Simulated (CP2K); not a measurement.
Runs of CP2K 2026.2 on MnSe. Symmetry: F-43m, No. 216, cubic system. Conventional cell: a = 5.820 Å, b = 5.820 Å, c = 5.820 Å, α = 90.00°, β = 90.00°, γ = 90.00°. Se (site symmetry -43m) has 4 Mn at 2.52 Å as nearest neighbours. Around Mn (site symmetry -43m) lie 4 Se at 2.52 Å. 

| task | level | potentials or basis | smearing | EPS_DEFAULT | MIXING METHOD | MIXING ALPHA | NBUFFER | NGRIDS | gap on the mesh (eV) | pressure (GPa) | moment (μB) | V0 of scaled cells (Å³/atom) | B0 (GPa) |
| --- | --- | --- | --- | --- | --- | --- | --- | --- | --- | --- | --- | --- | --- |
| single point | LDA | GTH_POTENTIALS Se GTH-PADE-q6, Mn GTH-PADE-q15; TZVP-MOLOPT-PBE-GTH basis | gaussian 0.02 eV | 1.0E-10 | BROYDEN_MIXING | 0.2 | 10 | 5 | none | -2.0 | 4.88 | - | - |
| band structure | LDA | GTH_POTENTIALS Se GTH-PADE-q6, Mn GTH-PADE-q15; TZVP-MOLOPT-PBE-GTH basis | fermi-dirac 0.05 eV | 1.0E-9 | BROYDEN_MIXING | 0.2 | 10 | 5 | none | -1.8 | 4.89 | - | - |
| band structure | r2SCAN | POTENTIAL_UZH Se GTH-SCAN-q6, Mn GTH-SCAN-q15; TZVP-MOLOPT-SCAN-GTH basis | fermi-dirac 0.1 eV | 1.0E-9 | BROYDEN_MIXING | 0.2 | 10 | 5 | (b) | (a) | 5.00 | - | - |
| band structure | LDA | GTH_POTENTIALS Se GTH-PADE-q6, Mn GTH-PADE-q15; TZVP-MOLOPT-PBE-GTH, TZVP-MOLOPT-SR-GTH basis | fermi-dirac 0.05 eV | 1.0E-9 | PULAY_MIXING | 0.4 | 6 | 5 | none | -2.1 | 4.89 | - | - |
| equation of state | LDA | GTH_POTENTIALS Se GTH-PADE-q6, Mn GTH-PADE-q15; TZVP-MOLOPT-PBE-GTH basis | fermi-dirac 0.01 eV | 1.0E-9 | BROYDEN_MIXING | 0.2 | 10 | 5 | - | - | - | 23.75 | 53 |
| band structure | r2SCAN | POTENTIAL_UZH Se GTH-SCAN-q6, Mn GTH-SCAN-q15; TZVP-MOLOPT-SCAN-GTH, TZVP-MOLOPT-SR-GTH basis | fermi-dirac 0.05 eV | 1.0E-10 | PULAY_MIXING | 0.4 | 6 | 4 | 0.86 | 3.7 | 5.00 | - | - |
| equation of state | LDA | GTH_POTENTIALS Se GTH-PADE-q6, Mn GTH-PADE-q15; TZVP-MOLOPT-PBE-GTH, TZVP-MOLOPT-SR-GTH basis | fermi-dirac 0.0259 eV | 1.0E-10 | PULAY_MIXING | 0.4 | 6 | 5 | - | - | - | 23.60 | 53 |

Alike in all rows: spin collinear, ferromagnetic start; cell as given; k mesh 8 × 8 × 8.

Q: Estimate the missing entries.

A: (a) 4.1; (b) 0.89.

Caveats: the basis of atomic orbitals isn't converged, which shifts pressures, moduli and gaps; a cell with one magnetic atom can't hold antiferromagnetic order, which such compounds often take (some runs); semilocal functionals often make such compounds metallic where correlation or magnetic order opens a gap, which also shifts bond lengths (some runs).

A k mesh can miss the band edges, and the runs leave out spin-orbit coupling on Se.

A gap of «none» marks a metal or a gap under the smearing width.

Not every run made on this cell is shown here.

Wall-clock times with 2 atoms in the input: LDA band structure (2 runs), 37 to 65 s each on 1 to 2 threads; r2SCAN band structure (2 runs), 97 s to 2.1 min each on 1 to 2 threads; LDA single point, 4.1 min on one thread; LDA equation of state (2 runs), 5 to 6.9 min each on 1 to 2 threads. They ran on various Arm Neoverse and Intel Xeon processors. The times give a sense of scale, and aren't a controlled comparison. The hosts were shared with other jobs.
